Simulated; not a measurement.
Two runs on Sn

Structure from Materials Project entry mp-117 (possibly hypothetical), not relaxed further. The listed cell was then made from it by scaling, straining or moving an atom.

First run: DFT, r2SCAN, PAW with the program's default frozen-core files, scalar-relativistic.

Command: `dft run input.yaml --threads 1 --pin off --max-ram 2048MiB --backend cpu --events-out ev --progress --plain --runs-dir out` The run took 10 s on 1 thread of Arm Neoverse V1, on a shared host.

```yaml
crystal:
  lattice:
    - [0.0, 3.3388488159, 3.3388488159]
    - [3.3388488159, 0.0, 3.3388488159]
    - [3.3388488159, 3.3388488159, 0.0]
  atoms:
    - { symbol: Sn, position: [0.5, 0.5, 0.5] }
    - { symbol: Sn, position: [0.75, 0.75, 0.75] }
kpoints:
  mp_grid: { grid: [9, 9, 9] }
scf:
  occupations: { method: fermi_dirac, width: 0.08 }
hamiltonian:
  xc: r2scan
  pseudopotentials: { kind: paw }
output:
  forces: true
  stress: true
  eigenvalues: true
  efg: { contact_densities: true }
  write_density: true
  write_potential: true
  elf: true
  volumetric_format: npy
```

Result: converged; pressure -1.88 GPa; no gap on the k mesh; 7 SCF iterations.

Spin–orbit coupling is left out, though it moves levels of the heavy atoms by tenths of an eV or more.

The input is then changed:

```diff
@@ -5,10 +5,10 @@
     - [3.3388488159, 3.3388488159, 0.0]
   atoms:
-    - { symbol: Sn, position: [0.5, 0.5, 0.5] }
-    - { symbol: Sn, position: [0.75, 0.75, 0.75] }
+    - { symbol: Sn, position: [0.5, 0.5, 0.5], spin: 3.0 }
+    - { symbol: Sn, position: [0.75, 0.75, 0.75], spin: 1.0 }
 kpoints:
-  mp_grid: { grid: [9, 9, 9] }
+  mp_grid: { grid: [6, 6, 6] }
 scf:
-  occupations: { method: fermi_dirac, width: 0.08 }
+  occupations: { method: tetrahedron }
 hamiltonian:
   xc: r2scan
@@ -19,7 +19,5 @@
   eigenvalues: true
   efg: { contact_densities: true }
-  write_density: true
-  write_potential: true
-  elf: true
-  volumetric_format: npy
+magnetization:
+  spin_polarized: true
```

(1) What does the second run give?

## Answers

(1) It converged; pressure -1.90 GPa; moment 0.00 μB; 17 SCF iterations.
